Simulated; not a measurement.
## Cu3Pd under changes of volume

One of the cells (12.503 Å³/atom); the others are scaled copies at fixed shape and fractional positions:

```
Pd Cu
1.0
     3.69700    0.00000    0.00000
     0.00000    3.69700    0.00000
     0.00000    0.00000    3.65900
Pd Cu
1 3
Direct
  0.00000 0.00000 0.00000
  0.50000 0.50000 0.00000
  0.50000 0.00000 0.50000
  0.00000 0.50000 0.50000
```

- Program: an electronic-structure code
- Functional: r2SCAN
- Potentials or basis: built-in PAW
- Cutoff: 500 eV (not typed: the program's choice for these potentials)
- k mesh: 7 × 7 × 7
- Occupations: fermi-dirac, width 0.05 eV
- Spin: no spin polarisation

```tsv
volume (Å³/atom)	energy over the lowest point (meV/atom)	pressure (GPa)
11.752	19.03	10.3
12.003	?	?
12.253	0.39	2.0
12.503	0.00	-1.4
12.753	4.66	-4.4
13.003	13.75	-7.1
13.253	26.76	-9.5
```

Q: What does the run at 12.003 Å³/atom give?

A: Energy over the lowest point 6.48 meV/atom; pressure 5.9 GPa.

Worked out: A Birch-Murnaghan fit of order 3 (a polynomial in V^(-2/3)) to the other rows has its minimum at 12.39 Å³/atom with B0 = V·E''(V) = 168 GPa and B' = 5.1 at fixed shape and positions, which overstates the stiffness. It gives 6.45 meV/atom at 12.003 Å³/atom, against the run's 6.48, and -dE/dV = 5.9 GPa, against 5.9.

Energies are extrapolated to zero smearing.

Caveats: the PAW data sets come from PBE, with cores solved anew for the run's functional, which leaves a small shift of forces and pressure.

Cost: 7 timed runs behind this (r2SCAN single point; inputs of 4 atoms) took 8.3 to 11 s of wall time each (median 10 s), on 2 threads of Arm Neoverse V1. Launch command: `dft run input.yaml --threads 2 --pin off --max-ram 5632MiB --backend cpu --events-out ev --progress --plain --runs-dir out`. The hosts were shared with other jobs. The program was a development build.
